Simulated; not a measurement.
# Li2Ti3O7 — ⁴⁹Ti NMR of the central transition

Cell: a Materials Project structure (computed, not necessarily an observed phase), taken as it stands.

Space group P2_1/m (No. 11); a = 7.8463, b = 3.7950, c = 9.3304 Å, β = 99.26°.

```csv
site,Wyckoff,site symmetry,x,y,z
Li1,2e,m,0.3018,0.7500,0.4148
Li2,2e,m,0.5093,0.7500,0.8567
Ti5,2e,m,0.1574,0.2500,0.9758
Ti6,2e,m,0.0437,0.2500,0.2781
Ti7,2e,m,0.2747,0.2500,0.6690
O11,2e,m,0.0905,0.7500,0.9482
O12,2e,m,0.9924,0.7500,0.2498
O13,2e,m,0.1810,0.2500,0.4524
O14,2e,m,0.2084,0.7500,0.6740
O15,2e,m,0.3564,0.2500,0.8991
O16,2e,m,0.2398,0.2500,0.1706
O17,2e,m,0.4890,0.2500,0.6528
```

One atom of each set is listed.

Level of theory: DFT, r2SCAN, plane waves and PAW, scalar-relativistic, 500 eV cutoff, Γ-centred 3×6×3 k-points, Fermi–Dirac smearing 0.02 eV.

⁴⁹Ti has I = 7/2 and Q = 247.0 mb (Pyykkö 2018); at 7.05 T its Larmor frequency is ν₀ = 17.0 MHz. Only the quadrupole interaction is simulated: positions count from each site's isotropic chemical shift, and shift anisotropy, dipolar and J coupling are left out.

Simulated pattern of one Ti site (static powder, Gaussian broadening 10 kHz):

offset (kHz), height and a bar:
```
   -186.9          0 
   -179.4          1 
   -171.9         16 #####
   -164.4         40 ############
   -156.9         47 ##############
   -149.4         49 ###############
   -141.9         52 ###############
   -134.4         54 ################
   -126.9         57 #################
   -119.4         61 ##################
   -111.9         65 ####################
   -104.4         71 #####################
    -96.9         83 #########################
    -89.4        100 ##############################
    -81.9         94 ############################
    -74.4         78 #######################
    -66.9         70 #####################
    -59.4         66 ####################
    -51.9         63 ###################
    -44.4         61 ##################
    -36.9         59 ##################
    -29.4         58 ##################
    -21.9         58 #################
    -14.4         58 #################
     -6.9         58 #################
      0.6         55 ################
      8.1         48 ##############
     15.6         48 ##############
     23.1         51 ###############
     30.6         55 ################
     38.1         61 ##################
     45.6         73 ######################
     53.1         97 #############################
     60.6         91 ###########################
     68.1         62 ##################
     75.6         50 ###############
     83.1         40 ############
     90.6         15 #####
     98.1          1 
    105.6          0
```

(1) Which |C_Q| and η does the pattern imply?

Answers

(1) The pattern spans 259 kHz before broadening and its centre of gravity is at -39.9 kHz, which fixes P_Q; the places of the horns and steps fix η. That gives P_Q = 16.3 MHz, |C_Q| = 16.0 MHz and η = 0.32, the values that the calculation gives site Ti6 (6 O at 1.80–2.20 Å). The other sites have |C_Q| = 17.6, 30.2 MHz. The sign of C_Q can't be read from the pattern.

At this cell the r2SCAN pressure is -6 GPa, so with r2SCAN the cell would shrink if it were relaxed. The entry's cell may itself be off. The largest force is 1.0 eV/Å, so the atoms aren't at the calculated equilibrium and relaxing them would move these values.

Run time: the run behind this (24 atoms in its input) took 2.2 min of wall time on one thread of Arm Neoverse V1. Command: `dft run input.yaml --threads 1 --pin off --max-ram 2560MiB --backend cpu --events-out ev --progress --plain --runs-dir out`. The host was shared with other jobs. The program was a development build.
